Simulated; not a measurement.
## Two states of GdNi

```xyz
4
Lattice="1.8785 5.1550 0.0000 1.8785 -5.1550 0.0000 0.0000 0.0000 -4.2342" Properties=species:S:1:pos:R:3 pbc="T T T"
Ni    1.8785   -0.7269   -3.1756
Ni    1.8785    0.7269   -1.0585
Gd    1.8785   -3.7095   -3.1756
Gd    1.8785    3.7095   -1.0585
```

Single point with PBE. Cutoff 420 eV, PAW datasets, 5×5×5 Γ-centred k mesh, fermi-dirac filling (width 0.0411 eV).

State A: Gd3 up, Gd4 down (collinear spin). State B: Gd3 up, Gd4 up (collinear spin).

Q: Compare the two self-consistent states.

A: State B is lower by 7.7 meV an atom at zero smearing; in free energy at this smearing B lies -6.4 meV an atom from A. So small a gap isn't resolved on this mesh where a state is a metal.

```json
{"state": "A", "free energy (meV/atom)": "6.4", "largest moment in a small sphere (μB)": "6.96", "net moment (μB/cell)": "0.00", "gap on mesh (eV)": "metal", "pressure (GPa)": "0.4", "largest force (eV/Å)": "0.09"}
{"state": "B", "free energy (meV/atom)": "0.0", "largest moment in a small sphere (μB)": "7.01", "net moment (μB/cell)": "14.66", "gap on mesh (eV)": "metal", "pressure (GPa)": "0.5", "largest force (eV/Å)": "0.05"}
```

Origin: a database entry at a rescaled volume. Caveats: the k mesh is coarse if the cell is a metal; f shells without a U or exact exchange are poorly placed.

Time and hardware: of two timed runs behind this (inputs of 4 atoms), the shorter took 25 s of wall time and the longer 28 s, on one thread (processor not recorded). The program was a development build.
